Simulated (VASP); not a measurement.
Runs of VASP 6.6.1 on DyN. Symmetry: Fm-3m, No. 225, cubic system. The conventional cell has a = 4.905 Å, b = 4.905 Å, c = 4.905 Å, α = 90.00°, β = 90.00°, γ = 90.00°. Dy (site symmetry m-3m) has 6 N at 2.45 Å as nearest neighbours. Around N (site symmetry m-3m) lie 6 Dy at 2.45 Å. 

| task | level | cell | cutoff (eV) | smearing | gap on the mesh (eV) | pressure (GPa) | moment (μB) | relaxed volume (Å³/atom) |
| --- | --- | --- | --- | --- | --- | --- | --- | --- |
| band structure | RPBE | as given | 520 | fermi-dirac 0.05 eV | - | 2.9 | 5.01 | - |
| relaxation of cell and atoms | vdW-DF2 | relaxed | 600 | fermi-dirac 0.05 eV | none | 0.0 | (b) | 15.68 |
| band structure | revPBE | as given | 520 | fermi-dirac 0.05 eV | - | 1.9 | 5.01 | - |
| relaxation of cell and atoms | optB86b-vdW | relaxed | 600 | fermi-dirac 0.05 eV | none | 0.0 | 5.01 | (c) |
| relaxation of cell and atoms | vdW-DF | relaxed | 600 | fermi-dirac 0.05 eV | none | -0.1 | 5.01 | (a) |
| relaxation of cell and atoms | vdW-DF-cx | relaxed | 600 | fermi-dirac 0.05 eV | none | -0.1 | 5.02 | 14.11 |
| single point | PBE | as given | 520 | gaussian 0.013 eV | none | -1.4 | 5.02 | - |
| relaxation of cell and atoms | RPBE | relaxed | 600 | fermi-dirac 0.05 eV | none | 0.0 | 5.02 | 14.81 |

Alike in all rows: potentials or basis VASP PAW PBE potentials, release 64 (Dy, N); spin collinear, ferromagnetic start; k mesh 9 × 9 × 9.

**Question.** Estimate the missing entries.

**Answer.** (a) 15.23; (b) 5.00; (c) 14.33.

Caveats: the magnetic or orbital state may not be the lowest; spin-orbit coupling is left out, which moves the levels of the heavy elements; without U or exact exchange the f levels are misplaced, which can close gaps and shift moments and volumes; the PAW data sets were made with another functional, which shifts forces and pressure a little (some runs); the electronic state changed during the relaxation (some runs).

A k mesh can miss the band edges, and the runs leave out spin-orbit coupling on Dy.

A gap of «none» marks a metal or a gap under the smearing width.

Cost: 8 timed runs behind this (inputs of 2 atoms) took 93 s to 13 min of wall time each (median 5.8 min), on one MPI rank of Intel Xeon 6975P-C (Granite Rapids). Of these: PBE single point, 93 s; RPBE band structure, 2.6 min; revPBE band structure, 3.5 min; vdW-DF cell relaxation, 8.1 min; vdW-DF2 cell relaxation, 10 min; optB86b-vdW cell relaxation, 13 min. Launch command: `mpirun -np 1 vasp_std > vasp.out`. This isn't a like-for-like benchmark. The hosts were shared, so the times are rough.
